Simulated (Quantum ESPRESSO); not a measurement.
Runs of Quantum ESPRESSO 7.5 on SbAs. Symmetry: R3m, No. 160, trigonal system. The conventional cell has a = 4.065 Å, b = 4.065 Å, c = 11.150 Å, α = 90.00°, β = 90.00°, γ = 120.00°. Around Sb (site symmetry 3m) lie 3 As at 2.73 Å. As (site symmetry 3m) is surrounded by 3 Sb at 2.73 Å. The cell is a database's computed one.

```tsv
task	level	potentials or basis	cell	k mesh	cutoff (eV)	smearing	iterations	form of the LDA correlation	k mesh for the Wannier functions	mesh quality	gap on the mesh (eV)	pressure (GPa)	V0 of scaled cells (Å³/atom)	B0 (GPa)	largest force (eV/Å)
equation of state	PBEsol	PseudoDojo 0.4.1 SR PBEsol standard	as given	8 × 8 × 8	1143	fermi-dirac 0.05 eV	-	-	-	not flagged	-	-	(a)	66	-
energy-loss spectrum	LDA	GBRV 1.5 LDA	as given	5 × 5 × 5	612	cold 0.272 eV	400	PZ81	-	coarse	-	-3.3	-	-	(d)
band structure	PBEsol	PseudoDojo 0.4.1 SR PBEsol standard	as given	8 × 8 × 8	1143	fermi-dirac 0.05 eV	-	-	-	not flagged	none	(b)	-	-	(c)
equation of state	LDA	PseudoDojo 0.4.1 SR LDA standard	as given	8 × 8 × 8	1143	fermi-dirac 0.05 eV	-	PW92	-	not flagged	-	-	25.35	69	-
phonons	PBEsol	GBRV 1.5 PBEsol	relaxed	8 × 8 × 8	612	cold 0.2 eV	-	-	-	not flagged	none	0.0	-	-	-
Wannier functions	PBEsol	GBRV 1.5 PBEsol	as given	6 × 6 × 6	612	fermi-dirac 0.05 eV	-	-	5 × 5 × 5	coarse	none	-1.8	-	-	0.08
phonons	LDA	JTH 2.0 LDA	relaxed	8 × 8 × 8	490	cold 0.2 eV	-	PW92	-	not flagged	none	0.0	-	-	-
band structure	LDA	PseudoDojo 0.4.1 SR LDA standard	as given	8 × 8 × 8	1143	fermi-dirac 0.05 eV	-	PW92	-	not flagged	none	-3.0	-	-	0.01
```

Alike in all rows: no spin polarisation.

Task: Estimate the missing entries.

Result: (a) 25.91; (b) -1.7; (c) 0.12; (d) 0.09.

Caveats: some runs use coarse meshes; the cell was scaled at fixed shape and fractional positions, which overstates the stiffness of a crystal with free parameters, most of all of layers and chains (some runs); the layers were relaxed without a dispersion term, so their spacing and the soft interlayer modes are unreliable (some runs); this smearing can shift energies of a crystal with a gap (some runs); the Lanczos chain is short for so many electrons, so humps in the spectrum may be artefacts (some runs); the cutoff is low for these files, which shifts pressure and relaxed volume (some runs).

A k mesh can miss the band edges, and the runs leave out spin-orbit coupling on As, Sb.

A gap of «none» marks a metal or a gap under the smearing width.

Not every run made on this cell is shown here.

Time and hardware: 8 timed runs behind this took 2 to 18 min of wall time each (median 13 min), on one thread of various Arm Neoverse and Intel Xeon processors. For example: PBEsol band structure (2 atoms), 2 min; LDA band structure (2 atoms), 2.1 min; LDA equation of state (2 atoms), 11 min; PBEsol equation of state (2 atoms), 15 min; PBEsol phonon run, 18 min; LDA phonon run, 18 min. Each time covers all that its run computed. The hosts were shared with other jobs.
